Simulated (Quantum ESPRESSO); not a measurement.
# SiO2 (P4_2/mnm) in Quantum ESPRESSO: further runs, part 2 of 4

Quantum ESPRESSO 7.5. The steps go on from the part before.

## 3. Phonons, LDA

pw.in reads:

```
&CONTROL
  calculation = 'scf'
  prefix = 'pwscf'
  outdir = './tmp'
  pseudo_dir = './pseudo'
  tprnfor = .true.
  tstress = .true.
  disk_io = 'low'
/
&SYSTEM
  ibrav = 0
  celldm(1) = 8
  nat = 6
  ntyp = 2
  ecutwfc = 45
  ecutrho = 360
  nbnd = 24
  occupations = 'smearing'
  smearing = 'fd'
  degauss = 0.00367493
/
&ELECTRONS
  conv_thr = 1.2d-09
  electron_maxstep = 120
  mixing_beta = 0.5
/
ATOMIC_SPECIES
Si    28.0850 si_lda_v1.uspp.F.UPF
O     15.9990 o_lda_v1.2.uspp.F.UPF
CELL_PARAMETERS alat
  0.9999412561570   0.0000000000000   0.0000000000000
  0.0000000000000   0.9999412561570   0.0000000000000
  0.0000000000000   0.0000000000000   0.6362459835061
ATOMIC_POSITIONS crystal
Si     0.0000000000    0.0000000000    0.0000000000
Si     0.5000000000    0.5000000000    0.5000000000
O      0.8068390000    0.1931610000    0.5000000000
O      0.3068390000    0.3068390000    0.0000000000
O      0.1931610000    0.8068390000    0.5000000000
O      0.6931610000    0.6931610000    0.0000000000
K_POINTS automatic
4 4 6 1 1 1
```

relax.in reads:

```
&CONTROL
  calculation = 'vc-relax'
  prefix = 'pwscf'
  outdir = './tmp'
  pseudo_dir = './pseudo'
  tprnfor = .true.
  tstress = .true.
  disk_io = 'low'
  nstep = 40
  forc_conv_thr = 0.0001
  etot_conv_thr = 1d-06
/
&SYSTEM
  ibrav = 0
  celldm(1) = 8
  nat = 6
  ntyp = 2
  ecutwfc = 45
  ecutrho = 360
  nbnd = 24
  occupations = 'smearing'
  smearing = 'fd'
  degauss = 0.00367493
/
&ELECTRONS
  conv_thr = 1.2d-09
  electron_maxstep = 120
  mixing_beta = 0.5
/
&IONS
  ion_dynamics = 'bfgs'
/
&CELL
  cell_dynamics = 'bfgs'
  press = 0
  press_conv_thr = 0.2
/
ATOMIC_SPECIES
Si    28.0850 si_lda_v1.uspp.F.UPF
O     15.9990 o_lda_v1.2.uspp.F.UPF
CELL_PARAMETERS alat
  0.9999412561570   0.0000000000000   0.0000000000000
  0.0000000000000   0.9999412561570   0.0000000000000
  0.0000000000000   0.0000000000000   0.6362459835061
ATOMIC_POSITIONS crystal
Si     0.0000000000    0.0000000000    0.0000000000
Si     0.5000000000    0.5000000000    0.5000000000
O      0.8068390000    0.1931610000    0.5000000000
O      0.3068390000    0.3068390000    0.0000000000
O      0.1931610000    0.8068390000    0.5000000000
O      0.6931610000    0.6931610000    0.0000000000
K_POINTS automatic
4 4 6 1 1 1
```

scf2.in reads:

```
&CONTROL
  calculation = 'scf'
  prefix = 'pwscf'
  outdir = './tmp'
  pseudo_dir = './pseudo'
  tprnfor = .true.
  tstress = .true.
  disk_io = 'low'
/
&SYSTEM
  ibrav = 0
  celldm(1) = 8
  nat = 6
  ntyp = 2
  ecutwfc = 45
  ecutrho = 360
  nbnd = 24
  occupations = 'fixed'
/
&ELECTRONS
  conv_thr = 1d-13
  electron_maxstep = 120
  mixing_beta = 0.5
  startingpot = 'file'
  startingwfc = 'file'
/
ATOMIC_SPECIES
Si    28.0850 si_lda_v1.uspp.F.UPF
O     15.9990 o_lda_v1.2.uspp.F.UPF
CELL_PARAMETERS alat
  0.9820321093632   0.0000000000000   0.0000000000000
  0.0000000000000   0.9820321093632   0.0000000000000
  0.0000000000000   0.0000000000000   0.6289319370341
ATOMIC_POSITIONS crystal
Si     0.0000000000    0.0000000000    0.0000000000
Si     0.5000000000    0.5000000000    0.5000000000
O      0.8055432774    0.1944567226    0.5000000000
O      0.3055432774    0.3055432774    0.0000000000
O      0.1944567226    0.8055432774    0.5000000000
O      0.6944567226    0.6944567226    0.0000000000
K_POINTS automatic
4 4 6 1 1 1
```

ph.in reads:

```
phonons of SiO2
&INPUTPH
  prefix = 'pwscf'
  outdir = './tmp'
  tr2_ph = 1d-18
  fildyn = 'dyn'
  niter_ph = 90
  alpha_mix(1) = 0.7
  epsil = .true.
/
0.0000000000 0.0000000000 0.0000000000
```

dynmat.in reads:

```
&INPUT
  fildyn = 'dyn'
  asr = 'crystal'
  lperm = .true.
  filout = 'dynmat.disp'
  fileig = 'dynmat.eig'
/
```

dynmat_lo.in reads:

```
&INPUT
  fildyn = 'dyn'
  asr = 'crystal'
  filout = 'dynmat_lo.disp'
  fileig = 'dynmat_lo.eig'
  q(1) = 0
  q(2) = 0
  q(3) = 1
/
```

Potentials or basis: GBRV 1.5 LDA.

Started as:

```sh
OMP_NUM_THREADS=1 pw.x -in pw.in > pw.out
OMP_NUM_THREADS=1 pw.x -in relax.in > relax.out
OMP_NUM_THREADS=1 pw.x -in scf2.in > scf2.out
OMP_NUM_THREADS=1 ph.x -in ph.in > ph.out
OMP_NUM_THREADS=1 dynmat.x -in dynmat.in > dynmat.out
OMP_NUM_THREADS=1 dynmat.x -in dynmat_lo.in > dynmat_lo.out
```

pw.out:

```text
This program is part of the open-source Quantum ESPRESSO suite
     for quantum simulation of materials; please cite
[... 9 lines left out ...]
     --------------------
     sticks:   dense  smooth     PW     G-vecs:    dense   smooth      PW
     Sum        1829     917    277                37555    13305    2207

     Using Slab Decomposition

     bravais-lattice index     =            0
     lattice parameter (alat)  =       8.0000  a.u.
     unit-cell volume          =     325.7197 (a.u.)^3
     number of atoms/cell      =            6
     number of atomic types    =            2
     number of electrons       =        32.00
     number of Kohn-Sham states=           24
     kinetic-energy cutoff     =      45.0000  Ry
     charge density cutoff     =     360.0000  Ry
     scf convergence threshold =      1.2E-09
     mixing beta               =       0.5000
     number of iterations used =            8  plain     mixing
     Exchange-correlation= SLA  PZ   NOGX NOGC
                           (   1   1   0   0   0   0   0)

     celldm(1)=   8.000000  celldm(2)=   0.000000  celldm(3)=   0.000000
     celldm(4)=   0.000000  celldm(5)=   0.000000  celldm(6)=   0.000000

     crystal axes: (cart. coord. in units of alat)
               a(1) = (   0.999941   0.000000   0.000000 )
               a(2) = (   0.000000   0.999941   0.000000 )
               a(3) = (   0.000000   0.000000   0.636246 )

     reciprocal axes: (cart. coord. in units 2 pi/alat)
               b(1) = (  1.000059  0.000000  0.000000 )
               b(2) = (  0.000000  1.000059  0.000000 )
               b(3) = (  0.000000  0.000000  1.571719 )

     PseudoPot. # 1 for Si read from file:
     si_lda_v1.uspp.F.UPF
     Pseudo is Ultrasoft + core correction, Zval =  4.0
     Generated by new atomic code, or converted to UPF format
     Using radial grid of  899 points,  6 beta functions with:
                l(1) =   0
                l(2) =   0
                l(3) =   1
                l(4) =   1
                l(5) =   2
                l(6) =   2
     Q(r) pseudized with  8 coefficients,  rinner =    0.900   0.900   0.900
                                                       0.900   0.900

     PseudoPot. # 2 for O  read from file:
     o_lda_v1.2.uspp.F.UPF
     Pseudo is Ultrasoft + core correction, Zval =  6.0
     Generated by new atomic code, or converted to UPF format
     Using radial grid of  737 points,  5 beta functions with:
                l(1) =   0
                l(2) =   0
                l(3) =   1
                l(4) =   1
                l(5) =   2
     Q(r) pseudized with  8 coefficients,  rinner =    0.900   0.900   0.900
                                                       0.900   0.900

     atomic species   valence    mass     pseudopotential
     Si                4.00    28.08500     Si( 1.00)
     O                 6.00    15.99900     O ( 1.00)

     16 Sym. Ops., with inversion, found ( 8 have fractional translation)

   Cartesian axes

     site n.     atom                  positions (alat units)
         1        Si     tau(   1) = (   0.0000000   0.0000000   0.0000000  )
         2        Si     tau(   2) = (   0.4999706   0.4999706   0.3181230  )
         3        O      tau(   3) = (   0.8067916   0.1931497   0.3181230  )
         4        O      tau(   4) = (   0.3068210   0.3068210   0.0000000  )
         5        O      tau(   5) = (   0.1931497   0.8067916   0.3181230  )
         6        O      tau(   6) = (   0.6931203   0.6931203   0.0000000  )

     number of k points=     9  Fermi-Dirac smearing, width (Ry)=  0.0037
                       cart. coord. in units 2pi/alat
        k(    1) = (   0.1250073   0.1250073   0.1309766), wk =   0.1666667
        k(    2) = (   0.1250073   0.1250073   0.3929298), wk =   0.1666667
        k(    3) = (   0.1250073   0.1250073   0.6548830), wk =   0.1666667
        k(    4) = (   0.1250073   0.3750220   0.1309766), wk =   0.3333333
        k(    5) = (   0.1250073   0.3750220   0.3929298), wk =   0.3333333
        k(    6) = (   0.1250073   0.3750220   0.6548830), wk =   0.3333333
        k(    7) = (   0.3750220   0.3750220   0.1309766), wk =   0.1666667
        k(    8) = (   0.3750220   0.3750220   0.3929298), wk =   0.1666667
        k(    9) = (   0.3750220   0.3750220   0.6548830), wk =   0.1666667

     Dense  grid:    37555 G-vectors     FFT dimensions: (  50,  50,  32)

     Smooth grid:    13305 G-vectors     FFT dimensions: (  36,  36,  24)

     Check: negative core charge=   -0.000001

     Initial potential from superposition of free atoms

     starting charge      31.9988, renormalised to      32.0000
     Starting wfcs are   24 randomized atomic wfcs

     Self-consistent Calculation

     iteration #  1     ecut=    45.00 Ry     beta= 0.50
     Davidson diagonalization with overlap
     ethr =  1.00E-02,  avg # of iterations =  4.6

     total energy              =    -148.75578670 Ry
     estimated scf accuracy    <       1.11674525 Ry
[... 57 lines left out ...]
     iteration # 10     ecut=    45.00 Ry     beta= 0.50
     Davidson diagonalization with overlap
     ethr =  5.18E-12,  avg # of iterations =  1.1

     End of self-consistent calculation

          k = 0.1250 0.1250 0.1310 (  1663 PWs)   bands (ev):

   -12.0961  -9.3490  -8.7705  -8.1583  -0.7014   2.7508   3.3468   4.1861
     4.2722   5.1595   6.1741   6.2755   6.8239   8.2923   8.6200   9.4018
    15.4776  16.7554  18.0631  18.4642  20.3800  21.5122  22.4550  22.7038
[... 45 lines left out ...]
    -9.6318  -9.4078  -8.2296  -8.2166  -0.6285  -0.3122   2.0204   2.1425
     3.5927   5.0005   5.1460   6.3846   7.5564   7.7010   7.9270   8.2804
    16.6736  16.8222  20.2078  20.5170  21.0323  21.2485  23.1165  23.5426

     the Fermi energy is    12.5930 ev

!    total energy              =    -149.08015500 Ry
     estimated scf accuracy    <          2.2E-10 Ry
     smearing contrib. (-TS)   =       0.00000000 Ry
     internal energy E=F+TS    =    -149.08015500 Ry

     The total energy is F=E-TS. E is the sum of the following terms:
     one-electron contribution =     -16.72331366 Ry
     hartree contribution      =      32.23277541 Ry
     xc contribution           =     -38.34244426 Ry
     ewald contribution        =    -126.24717250 Ry

     convergence has been achieved in  10 iterations

     Forces acting on atoms (cartesian axes, Ry/au):

     atom    1 type  1   force =     0.00000000    0.00000000    0.00000000
     atom    2 type  1   force =     0.00000000    0.00000000    0.00000000
     atom    3 type  2   force =     0.00326352   -0.00326352    0.00000000
     atom    4 type  2   force =     0.00326352    0.00326352    0.00000000
     atom    5 type  2   force =    -0.00326352    0.00326352    0.00000000
     atom    6 type  2   force =    -0.00326352   -0.00326352   -0.00000000

     Total force =     0.009231     Total SCF correction =     0.000010

     Computing stress (Cartesian axis) and pressure

          total   stress  (Ry/bohr**3)                   (kbar)     P=     -135.36
  -0.00089070   0.00000000   0.00000000         -131.03        0.00        0.00
   0.00000000  -0.00089070   0.00000000            0.00     -131.03        0.00
   0.00000000   0.00000000  -0.00097911            0.00        0.00     -144.03

=------------------------------------------------------------------------------=
   JOB DONE.
=------------------------------------------------------------------------------=
```

It took 12 min on 1 thread of Intel Xeon at 2.50GHz (Skylake/Cascade Lake), shared host; peak memory 0.18 GiB.

What came out:

```yaml
Free_energy: -2028.4317 eV
Relaxed_volume: 7.67 Å³/atom
Relaxed_cell: a = 4.157 Å, b = 4.157 Å, c = 2.663 Å, α = 90.00°, β = 90.00°, γ = 90.00°
Space_group_after_relaxing_to_0.05_Å: P4_2/mnm (No. 136)
Pressure_after_relaxing: 0.1 GPa
Electronic_dielectric_tensor_diagonal: 3.37, 3.37, 3.55
Born_charges_mean_of_the_diagonal: Si +3.90; O -1.95 e
Highest_phonon_frequency_at_Γ_LO-TO_splitting_left_out: 947 cm⁻¹
Static_dielectric_tensor_diagonal: 11.13, 11.13, 9.04
```

The path:
```csv
step,energy change (eV),largest force (eV/Å),pressure (GPa),volume (Å³)
1,0.0000,0.1187,-13.54,48.27
2,-0.0545,0.4674,9.28,45.01
3,-0.0944,0.1040,-0.68,46.20
4,-0.0958,0.0532,-0.21,46.09
5,-0.0962,0.0001,0.03,46.01
6,-0.0962,0.0000,0.00,46.02
```

Final structure:
```
CELL_PARAMETERS angstrom
4.15735 0.00000 0.00000
0.00000 4.15735 0.00000
0.00000 0.00000 2.66253
ATOMIC_POSITIONS crystal
Si 0.00000 0.00000 0.00000
Si 0.50000 0.50000 0.50000
O 0.80554 0.19446 0.50000
O 0.30554 0.30554 0.00000
O 0.19446 0.80554 0.50000
O 0.69446 0.69446 0.00000
```

Levels at points of the mesh, in eV from the valence-band top:
| k point | band 14 | band 15 | band 16 | band 17 | band 18 | band 19 |
| --- | --- | --- | --- | --- | --- | --- |
| (0.12, 0.12, 0.08) | -1.13 | -0.82 | 0.00 | 6.82 | 7.57 | 8.98 |

Phonon frequencies in cm⁻¹ (negative: imaginary):
| q point | frequencies |
| --- | --- |
| (0.000, 0.000, 0.000) | -8 -8 -8 218 383 465 465 584 584 586 586 590 657 754 757 823 823 947 |

Electronic dielectric tensor:
```
3.37 0.00 0.00
0.00 3.37 0.00
0.00 0.00 3.55
```

Born effective charge tensors (e):
atom 1, Si
```
3.81 0.36 0.00
0.36 3.81 0.00
0.00 0.00 4.08
```
atom 2, Si
```
 3.81 -0.36  0.00
-0.36  3.81  0.00
 0.00  0.00  4.08
```
atom 3, O
```
-1.91  0.58  0.00
 0.58 -1.91  0.00
 0.00  0.00 -2.04
```
atom 4, O
```
-1.91 -0.58  0.00
-0.58 -1.91  0.00
 0.00  0.00 -2.04
```
atom 5, O
```
-1.91  0.58  0.00
 0.58 -1.91  0.00
 0.00  0.00 -2.04
```
atom 6, O
```
-1.91 -0.58  0.00
-0.58 -1.91  0.00
 0.00  0.00 -2.04
```

Optical modes at Γ, degenerate ones joined, polar ones without the macroscopic field:
```
cm⁻¹  components  symmetry  active in  IR intensity, summed ((D/Å)²/amu)
 218           1       B1g      Raman                               0.00
 383           1       B1u     silent                               0.00
 465           2        Eu         IR                              57.28
 584           2        Eg      Raman                               0.00
 586           2        Eu         IR                              10.95
 590           1       A2g     silent                               0.00
 657           1       A2u         IR                              51.20
 754           1       A1g      Raman                               0.00
 757           1       B1u     silent                               0.00
 823           2        Eu         IR                              25.75
 947           1       B2g      Raman                               0.00
```

Zone-centre frequencies without and with the macroscopic field along z (cm⁻¹):
```csv
,optical modes in rising order
without,218 383 465 465 584 584 586 586 590 657 754 757 823 823 947
with the field,218 383 465 465 584 584 586 586 590 754 757 823 823 947 1049
```

Static dielectric tensor, electrons and zone-centre modes:
```
11.13  0.00  0.00
 0.00 11.13  0.00
 0.00  0.00  9.04
```

(Part 2 of 4 ends here.)
